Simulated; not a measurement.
**Li3N: how the settings move a relaxation**

Question: which choices in the input matter for Li3N?

Computed with an electronic-structure code (reference: DFT, PBE, PAW with the program's default frozen-core files, scalar-relativistic, unless a step's input says otherwise).

### Step 1. Starting point

The structure is hexagonal, space group P6/mmm (No. 191). The conventional cell has a = 3.640 Å, b = 3.640 Å, c = 3.841 Å, α = 90.00°, β = 90.00°, γ = 120.00°. Li (site symmetry 6/mmm) has 2 N at 1.92 Å as nearest neighbours. Li (site symmetry -6m2) is surrounded by 3 Li at 2.10 Å and 3 N at 2.10 Å. Around N (site symmetry 6/mmm) lie 8 Li at 1.92 to 2.10 Å.

Coordinates:

```cif
data_structure
_symmetry_space_group_name_H-M 'P6/mmm'
_symmetry_Int_Tables_number 191
_cell_length_a 3.6396
_cell_length_b 3.6396
_cell_length_c 3.8413
_cell_angle_alpha 90.000
_cell_angle_beta 90.000
_cell_angle_gamma 120.000
_cell_volume 44.07
loop_
_atom_site_label
_atom_site_type_symbol
_atom_site_symmetry_multiplicity
_atom_site_Wyckoff_symbol
_atom_site_fract_x
_atom_site_fract_y
_atom_site_fract_z
_atom_site_occupancy
Li1 Li 1 b 0.00000 0.00000 0.50000 1
Li2 Li 2 c 0.33333 0.66667 0.00000 1
N1 N 1 a 0.00000 0.00000 0.00000 1
```

### Step 2. Reference

input.yaml

```yaml
crystal:
  lattice:
    - [3.6396481677, 0.0, 0.0]
    - [-1.8198240838, 3.1520277741, 0.0]
    - [0.0, 0.0, 3.8412706533]
  atoms:
    - { symbol: Li, position: [0.0, 0.0, 0.5] }
    - { symbol: Li, position: [0.3333333333, 0.6666666667, 0.0] }
    - { symbol: Li, position: [0.6666666667, 0.3333333333, 0.0] }
    - { symbol: "N", position: [0.0, 0.0, 0.0] }
kpoints:
  mp_grid: { grid: [8, 8, 6] }
scf:
  occupations: { method: fermi_dirac, width: 0.02 }
hamiltonian:
  xc: pbe
  pseudopotentials: { kind: paw }
output:
  forces: true
  stress: true
  efg: { contact_densities: true }
  write_density: true
  write_potential: true
  elf: true
  volumetric_format: npy
relax:
  f_tol: 0.005
  max_steps: 80
  cell: {}
```

On the command line:

```bash
$ dft run input.yaml --threads 2 --pin off --max-ram 8192MiB --backend cpu --events-out ev --progress --plain --runs-dir out
```

The main lines of its log:

```text
[...]
Basis set: ecut = 420 eV, 865 PW (Γ), exchange–correlation on 50×50×54 points (8 copies of the dense FFT grid, shifted against one another)
[...]
k-points: 40 of 384
[...]
SCF iter   1: F=—  HF=-999.586640 eV  |F-HF|=—  |Δ(HF+E_count)|=         —  Δρ=7.52e-4  dr2=1.33e-4  ethr=1.77e-3  ⟨swp⟩=4.7  Hψ=2322  notcnv=0
preconditioner: auto → none  [insulator: Δε(μ)=1.081 eV  Ē_g=10.129 eV  σ=0.020 eV  W_gap=1.00  n_scr=8 (ndim 8)  ℏωp=15.8 eV  f_vac=0.000  D(μ)=0.00/eV (n_scr^D=0)  ε∞_Penn≈3.4]
SCF iter   2: F=—  HF=-999.586265 eV  |F-HF|=—  |Δ(HF+E_count)|=   3.75e-4  Δρ=6.05e-4  dr2=1.59e-4  ethr=9.50e-7  ⟨swp⟩=2.0  Hψ=920  notcnv=0
[...]
relax step   1: F+E_penalty+E_count = -999.58615449 eV  Δ(F+E_penalty+E_count) = +0.000e0 eV  max|allowed force component| = 1.434e-16 eV/Å  Δτ_max = 0.0000 Å  P = +0.168 GPa  Ω = 44.068 Å³  (6 SCF iters, dr2 threshold 1.00e-7 eV, accepted)
[...]
relax step   2: F+E_penalty+E_count = -999.58657187 eV  Δ(F+E_penalty+E_count) = -4.174e-4 eV  max|allowed force component| = 1.850e-17 eV/Å  Δτ_max = 0.0000 Å  P = +0.078 GPa  Ω = 44.139 Å³  energy of the carried Pulay correction = -8.935e-5 eV  (6 SCF iters,
[...]
relax step   3: F+E_penalty+E_count = -999.58675663 eV  Δ(F+E_penalty+E_count) = -1.848e-4 eV  max|allowed force component| = 1.110e-16 eV/Å  Δτ_max = 0.0000 Å  P = -0.011 GPa  Ω = 44.211 Å³  energy of the carried Pulay correction = -1.803e-4 eV  (6 SCF iters,
[...]
SCF iter   5: F=-999.586956 eV  HF=-999.586956 eV  |F-HF|=0.00e0  |Δ(HF+E_count)|=  8.98e-12  Δρ=1.13e-7  dr2=4.50e-12  ethr=1.00e-12  ⟨swp⟩=1.7  Hψ=547  notcnv=0
SCF iter   6: F=-999.586956 eV  HF=-999.586956 eV  |F-HF|=0.00e0  |Δ(HF+E_count)|=  2.27e-12  Δρ=2.82e-8  dr2=2.42e-13  ethr=1.00e-12  ⟨swp⟩=3.0  Hψ=1503  notcnv=0
[...]
relax step   4: F+E_penalty+E_count = -999.58695568 eV  Δ(F+E_penalty+E_count) = -1.991e-4 eV  max|allowed force component| = 1.110e-16 eV/Å  Δτ_max = 0.0000 Å  P = -0.004 GPa  Ω = 44.211 Å³  stress off target by 2.16e-2 GPa  SCF on the basis re-selected at th
[...]
SCF converged after 6 iterations
Free energy (F): -999.586956 eV
[...]
E sigma→0 (E₀):  -999.586956 eV
Fermi energy:    2.946323 eV
[...]
  P = ⅓ Tr σ = -0.0045 GPa (-0.045 kbar)
[...]
--- Relaxed structure (3 steps of the walk, 3 accepted, 1 SCFs on fresh bases) ---
[...]
```

Wall time 3.7 s (2 threads of Arm Neoverse V1, shared host); peak memory 0.33 GiB.

### Step 3. Variant: starting moments, preconditioner local_kerker, spin_polarized true

input.yaml

```yaml
crystal:
  lattice:
    - [3.6396481677, 0.0, 0.0]
    - [-1.8198240838, 3.1520277741, 0.0]
    - [0.0, 0.0, 3.8412706533]
  atoms:
    - { symbol: Li, position: [0.0, 0.0, 0.5], spin: 2.0 }
    - { symbol: Li, position: [0.3333333333, 0.6666666667, 0.0], spin: 2.0 }
    - { symbol: Li, position: [0.6666666667, 0.3333333333, 0.0], spin: 2.0 }
    - { symbol: "N", position: [0.0, 0.0, 0.0], spin: 1.0 }
kpoints:
  mp_grid: { grid: [8, 8, 6] }
scf:
  occupations: { method: fermi_dirac, width: 0.02 }
  mixing: { preconditioner: local_kerker }
hamiltonian:
  xc: pbe
  pseudopotentials: { kind: paw }
output:
  forces: true
  stress: true
  efg: { contact_densities: true }
relax:
  f_tol: 0.005
  max_steps: 80
  cell: {}
magnetization:
  spin_polarized: true
```

On the command line:

```bash
$ dft run input.yaml --threads 2 --pin off --max-ram 8192MiB --backend cpu --events-out ev --progress --plain --runs-dir out
```

Log (excerpt; [...] marks lines left out):

```text
[...]
Pseudopotentials: kind: paw
Pseudopotential: Li, paw, valence charge 3, recommended cutoff 420 eV (normal)
Pseudopotential: N, paw, valence charge 5, recommended cutoff 420 eV (normal)
Functional definition: PBE
[...]
Crystal: 4 atoms, lattice volume = 44.068 Å³
Basis set: ecut = 420 eV, 865 PW (Γ), exchange–correlation on 50×50×54 points (8 copies of the dense FFT grid, shifted against one another)
Bands: 15, of which v1, the nominal top of the filled ones, is band 7 counted from 1 (6 counted from 0)
Symmetry: 24 space group operations
Space group: P6/mmm (ITA 191), of the structure as read, at distance tolerance 3.5e-5 Å
Magnetic group: BNS 191.233 (UNI 1463), of the structure as read, at distance tolerance 3.5e-5 Å
k-points: 40 of 384
[...]
Starting moments: Σ|m| = 7 μB on 4 of 4 sites
[...]
spin=Collinear: local-Kerker preconditioning applied to the charge; magnetization (m = ρ↑ − ρ↓) channel mixes plain (no charge-response kernel on spin).
SCF iter   1: F=—  HF=-987.360193 eV  |F-HF|=—  |Δ(HF+E_count)|=         —  Δρ=2.53e-1 (↑2.32e-1 ↓2.53e-1)  dr2=3.46e0  dr2_m=2.34e1  M=0.000 μB ∫|m|=0.196 μB  β_m=0.30  ethr=3.10e-3  ⟨swp⟩=5.5  Hψ=5639  notcnv=0
[...]
spin-set hold released at iteration 6 (site moments contracting): the magnetisation degrees of freedom join the quasi-Newton model from the next iteration; the mixer history was flushed
[...]
WARN: the starting moments were not kept: the SCF closed with an absolute magnetisation of 1.4e-6 μB, where they sum to 7 μB in size (4 sites). That is at most 0.1 of that sum. Measured as dr2_m measures the in/out step, that magnetisation stands 6.3e-13 eV from none, at or under the [...]
SCF converged after 4 iterations
Magnetization: 0.0000 μB (7.0000 up, 7.0000 down)
Absolute magnetization: 0.0000 μB (∫|ρ↑−ρ↓|, with the PAW one-centre terms)
Spin contamination: 0.0000 ħ² per cell (⟨S²⟩ above its minimum at these occupations)
Per-site moments (μB) at R_I (Å): [(-3.0050277751823254e-8, 0.7969712430498004), (-5.641077639767859e-8, 0.8656370947152985), (-5.641077636983628e-8, 0.8656370947152985), (8.277514996438346e-7, 0.7969712430498004)]
Free energy (F): -999.586956 eV
[...]
E sigma→0 (E₀):  -999.586956 eV
Fermi energy:    2.946339 eV
[...]
--- Forces (eV/Å), atoms counted from 1 ---
  atom   1  Li     0.00000000     0.00000000     0.00000000
  atom   2  Li    -0.00000000     0.00000000     0.00000000
  atom   3  Li     0.00000000    -0.00000000     0.00000000
  atom   4  N     -0.00000000     0.00000000     0.00000000
[...]
--- Stress (GPa, compression-positive) ---
       -0.017461      -0.000000       0.000000
        0.000000      -0.017461       0.000000
        0.000000       0.000000       0.021826
  P = ⅓ Tr σ = -0.0044 GPa (-0.044 kbar)
--- Relaxed structure (3 steps of the walk, 3 accepted, 1 SCFs on fresh bases) ---
  F+E_penalty+E_count = -999.58695581 eV   max|allowed force component| = 1.850e-16 eV/Å   (the final SCF, on the basis selected at the relaxed cell)
  cell:  # Å, volume = 44.2104 Å³
    - [3.6347331611229325, -2.882853413034527e-11, 0.0]
    - [-1.8173665805365, 3.147771253524591, 0.0]
    - [0.0, 0.0, 3.8641029966050935]
  atoms:
    - { symbol: Li, position: [5.762721447599334e-35, 4.359832339394652e-35, 0.49999999999999994] }
    - { symbol: Li, position: [0.33333333333333326, 0.6666666666666667, 0.0] }
    - { symbol: Li, position: [0.6666666666666667, 0.33333333333333326, 0.0] }
    - { symbol: N, position: [3.8782749245872046e-35, -7.31942655474431e-36, 0.0] }
```

Wall time 8.1 s (2 threads of Arm Neoverse V1, shared host); peak memory 0.34 GiB.

With the changed spin polarisation and mixing the energy stays within 0.5 meV/atom: no moment survives, so both runs end on the same non-magnetic state.

### Step 4. Side by side

```csv
run,ending,energy change,pressure (GPa),gap (eV),force (eV/Å),cycles,time
reference,converged,0,0.0,1.06,0.00,24,3.7 s
"1: starting moments, preconditioner local_kerker, spin_polarized true",converged,0.0 meV/atom,0.0,1.06,0.00,32,8.1 s
```

Times don't compare one to one where runs were asked for different outputs or read a saved state (see the inputs); cycles may leave out searches for a lower state.

**Reading.** With the changed spin polarisation and mixing the energy stays within 0.5 meV/atom: no moment survives, so both runs end on the same non-magnetic state.

The gaps are Kohn-Sham values of a semilocal functional, not quasiparticle or optical gaps.
